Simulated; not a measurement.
**Two inputs for KLaGeSe4**

Cell: a Materials Project structure (computed, not necessarily an observed phase), taken as it stands.

Space group P2_1 (No. 4); a = 6.9997, b = 7.1258, c = 9.2011 Å, β = 107.64°.

| site | Wyckoff | site symmetry | x | y | z |
| --- | --- | --- | --- | --- | --- |
| K | 2a | 1 | 0.7420 | 0.4917 | 0.9366 |
| La | 2a | 1 | 0.7669 | 0.5029 | 0.4459 |
| Ge | 2a | 1 | 0.2174 | 0.4709 | 0.3172 |
| Se7 | 2a | 1 | 0.5817 | 0.9177 | 0.4254 |
| Se9 | 2a | 1 | 0.0126 | 0.7448 | 0.2836 |
| Se11 | 2a | 1 | 0.0289 | 0.7279 | 0.7305 |
| Se13 | 2a | 1 | 0.4179 | 0.4674 | 0.1532 |

One atom of each set is listed.

Reference run. All values are calculated (DFT, PBE, plane waves and PAW (field gradients read without the response of the frozen cores, which leaves them typically 4 to 6 % off), scalar-relativistic, 420 eV cutoff, Γ-centred 4×4×3 k-points, Fermi–Dirac smearing 0.02 eV), not measured.

Problem. The input is changed as follows: `scf.occupations`: {method: fermi_dirac, width: 0.02} → {method: gaussian, width: 5.0}; `scf.max_iter`: not typed → 80. What happens to V_zz (10²¹ V/m²) and η?

Solution. 

| site | V_zz reference | η reference | V_zz changed | η changed |
| --- | --- | --- | --- | --- |
| K | 0.76 | 0.29 | -0.092 | 0.63 |
| La | -5.59 | 0.53 | -1.71 | 0.74 |
| Ge | -1.88 | 0.65 | -0.53 | 0.20 |
| Se7 | 28.8 | 0.18 | 7.02 | 0.18 |
| Se9 | 29.9 | 0.04 | 7.59 | 0.04 |
| Se11 | 28.6 | 0.07 | 7.36 | 0.03 |
| Se13 | 34.4 | 0.11 | 7.20 | 0.19 |

The largest change of V_zz along a kept axis is on Se13, from 34.4 to 7.20. In per cent, |V_zz| changes by -69 on La, -72 on Ge, -79 to -74 on Se (all sites that start above 0.5, bar those whose gradient vanishes or changes sign or whose main axis turns by over 40°). Where |V_zz| stays above 0.1 and the axes keep their order, η moves most on Ge, from 0.65 to 0.20. On Se13, Se7 V_xx and V_yy change places (or their axes turn by over 50°), so the two values of η hide a larger change. On K the largest principal value lies along another axis in the second run, so the two V_zz can't be compared directly. At these positions the changed run has forces up to 2.7 eV/Å, so its atoms aren't at their own equilibrium. Its pressure is 12 GPa, against 0 GPa in the reference run. SCF iterations: 8 and 11. The changed input holds a smearing of electronvolts, so its numbers aren't properties of the crystal.

On the reference run: Without spin–orbit coupling (the program notes it for La) the gradients can shift by some per cent, and by up to a factor of two, as the program warns.

Timing: of two timed runs behind this (inputs of 14 atoms), the shorter needed 46 s of wall time and the longer 2 min, on one thread of AMD EPYC 9R45 (Zen 5). Launch command: `dft run input.yaml --threads 1 --pin off --max-ram 3072MiB --backend cpu --events-out ev --progress --plain --runs-dir out`. The hosts were shared, and the program was a development build.
